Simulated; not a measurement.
The system is ZrPbO3.

```
Pb Zr O
1.0
     4.20893    0.00000    0.00000
     0.00000    4.20893    0.00000
     0.00000    0.00000    4.20893
Pb Zr O
1 1 3
Direct
  0.50000 0.50000 0.50000
  0.00000 0.00000 0.00000
  0.00000 0.50000 0.00000
  0.00000 0.00000 0.50000
  0.50000 0.00000 0.00000
```

The cell is a database's computed one.

Base run:

```yaml
Program: an electronic-structure code
Functional: PBE0
Potentials_or_basis: built-in PAW
Cutoff: "420 eV (not typed: the program's choice for these potentials)"
k_mesh: 4 × 4 × 4
Occupations: fermi-dirac, width 0.05 eV
Spin: no spin polarisation
```

Its results: band gap on the k mesh 4.14 eV, direct; pressure -6.8 GPa.

Question: The run is repeated on the same cell with these changes: functional from PBE0 to HSE06. What comes out?

Answer: Band gap on the k mesh 3.47 eV, direct; pressure -6.7 GPa.

Caveats: spin-orbit coupling is left out, which as a rule narrows the gap of such compounds by several tenths of an eV; the PAW data sets come from PBE, with cores solved anew for the run's functional, which leaves a small shift of forces and pressure; the thresholds are loose for stress.

Wall time of the runs with 5 atoms in the input: HSE06 single point, 21 s; PBE0 band structure, 39 s. They ran on one NVIDIA H100 GPU, with 2 threads of AMD EPYC 7R13 (Zen 3). Each time covers all that its run computed. The hosts were shared, so the times are rough. The program was a development build.
